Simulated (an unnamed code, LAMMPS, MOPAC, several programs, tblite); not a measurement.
Energy against volume for Cd2SeS (P3m1) from a database of computed structures, at fixed shape and fractional coordinates, computed by several methods (PBE and r2SCAN, where shown, with plane waves in the unnamed code); the cell shown is that of r2SCAN. With free coordinates or axes held, a curve is too stiff, and on another method's shape its minimum isn't the method's own volume. Space group P3m1 (No. 156), trigonal; conventional cell a = 4.251 Å, c = 6.929 Å, 27.11 Å³ an atom. Cd has 1 S at 2.55 Å and 3 Se at 2.63 Å; Cd has 3 S at 2.57 Å and 1 Se at 2.66 Å; Se has 4 Cd at 2.63–2.66 Å; S has 4 Cd at 2.55–2.57 Å. (Simulation; spin polarisation is off.) Energies count from each curve's lowest point; fits are third-order Birch-Murnaghan.

```cif
data_structure
_symmetry_space_group_name_H-M 'P 1'
_symmetry_Int_Tables_number 1
_cell_length_a 4.2506
_cell_length_b 4.2506
_cell_length_c 6.9293
_cell_angle_alpha 90.000
_cell_angle_beta 90.000
_cell_angle_gamma 120.000
_cell_volume 108.42
loop_
_atom_site_label
_atom_site_type_symbol
_atom_site_fract_x
_atom_site_fract_y
_atom_site_fract_z
_atom_site_occupancy
Cd1 Cd 0.00000 0.00000 0.48932 1
Cd2 Cd 0.33333 0.66667 0.01058 1
Se1 Se 0.33333 0.66667 0.62643 1
S1 S 0.00000 0.00000 0.12167 1
```

**Question.** PM7 (MOPAC), on the shape of the cell shown, as a cluster of 72 atoms at the zone centre, gives
```csv
V (Å³/atom),E (meV/atom)
23.853,391.39
25.479,152.37
27.105,33.43
28.732,0.00
30.358,27.94
```
What equilibrium volume and bulk modulus follow?

**Answer.** V₀ = 28.71 Å³ an atom and B₀ = 106 GPa.

**Question.** CdTeZnSeHgS0.sw (LAMMPS), on the shape of its own relaxed cell, gives
```csv
V (Å³/atom),E (meV/atom)
24.656,18.24
25.443,4.38
26.230,0.00
27.017,4.06
27.804,15.64
```
What equilibrium volume and bulk modulus follow?

**Answer.** V₀ = 26.23 Å³ an atom and B₀ = 57 GPa.

r2SCAN, on the shape of its own relaxed cell:
```tsv
V (Å³/atom)	E (meV/atom)
25.479	18.61
26.292	4.31
27.105	0.00
27.919	4.17
28.732	15.53
```
V₀ = 27.09 Å³ an atom and B₀ = 56 GPa.

GFN1-xTB (tblite), on the shape of the cell shown, as a cluster of 72 atoms at the zone centre:
```csv
V (Å³/atom),E (meV/atom)
23.853,130.80
25.479,49.72
27.105,9.82
28.732,0.00
30.358,12.61
```
This method gives a far smaller gap than DFT in a full basis, or none.
V₀ = 28.55 Å³ an atom and B₀ = 40 GPa.

**Question.** GFN2-xTB (tblite), on the shape of the cell shown, as a cluster of 72 atoms at the zone centre, gives
```csv
V (Å³/atom),E (meV/atom)
23.853,119.00
25.479,52.31
27.105,15.32
28.732,0.00
30.358,0.93
```
What equilibrium volume and bulk modulus follow?

**Answer.** V₀ = 29.42 Å³ an atom and B₀ = 25 GPa.

Spin-orbit coupling is left out.

Wall times: r2SCAN single point in the unnamed code (5 runs, 4 atoms), 11 to 13 s each on 2 threads. They ran on Arm Neoverse V1. The times give a sense of scale. The hosts were shared, and the unnamed code was a development build.
